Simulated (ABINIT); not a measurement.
Runs of ABINIT 10.8.3 (patched build) on Sr3SnO. Symmetry: Pm-3m, No. 221, cubic system. The conventional cell has a = 5.120 Å, b = 5.120 Å, c = 5.120 Å, α = 90.00°, β = 90.00°, γ = 90.00°. Around Sn (site symmetry m-3m) lie 12 Sr at 3.62 Å. Sr (site symmetry 4/mmm) is surrounded by 2 O at 2.56 Å. Around O (site symmetry m-3m) lie 6 Sr at 2.56 Å. 

| task | level | potentials or basis | k mesh | mesh quality | gap on the mesh (eV) | pressure (GPa) |
| --- | --- | --- | --- | --- | --- | --- |
| band structure | RPBE | JTH PAW PBE v2.0 | 5 × 5 × 5 | not flagged | none | 3.1 |
| band structure | HCTH407 | JTH PAW PBE v2.0 sp | 5 × 5 × 5 | not flagged | none | 3.0 |
| single point | PBEsol | JTH PAW PBE v2.0 | 3 × 3 × 3 | coarse | none | (b) |
| single point | LDA | JTH PAW LDA v2.0 | 3 × 3 × 3 | coarse | none | (a) |
| band structure | RPBE | JTH PAW PBE v2.0 sp | 5 × 5 × 5 | not flagged | none | 3.2 |
| band structure | LDA-VWN | JTH PAW LDA v2.0 sp | 5 × 5 × 5 | not flagged | none | -2.8 |
| single point | PBEsol | JTH PAW PBE v2.0 | 4 × 4 × 4 | not flagged | none | -0.9 |

Alike in all rows: no spin polarisation; cell as given; cutoff (eV) 626; smearing fermi-dirac 0.05 eV.

Estimate the missing entries.

(a) -3.0; (b) -1.0.

Caveats: some runs use coarse meshes; the PAW data sets were made with another functional, which shifts forces and pressure a little (some runs); spin-orbit coupling is left out, which moves the levels of the heavy elements (some runs); this set keeps more shells in the core, which shifts pressures and gaps (some runs).

A k mesh can miss the band edges, and the runs leave out spin-orbit coupling on Sn, Sr.

A gap of «none» marks a metal or a gap under the smearing width.

The runs don't all hold the same shells in valence.

Runs at the PBE level aren't shown here.

Wall-clock times with 5 atoms in the input: LDA single point, 27 s; PBEsol single point (2 runs), 42 to 73 s each; LDA-VWN band structure, 3.7 min; HCTH407 band structure, 3.7 min; RPBE band structure (2 runs), 3.1 to 5.9 min each. They ran on one thread of Arm Neoverse V1. Launch command: `abinit run.abi > log 2>&1`. The times give a sense of scale, and aren't a controlled comparison. The hosts were shared, so the times are rough.
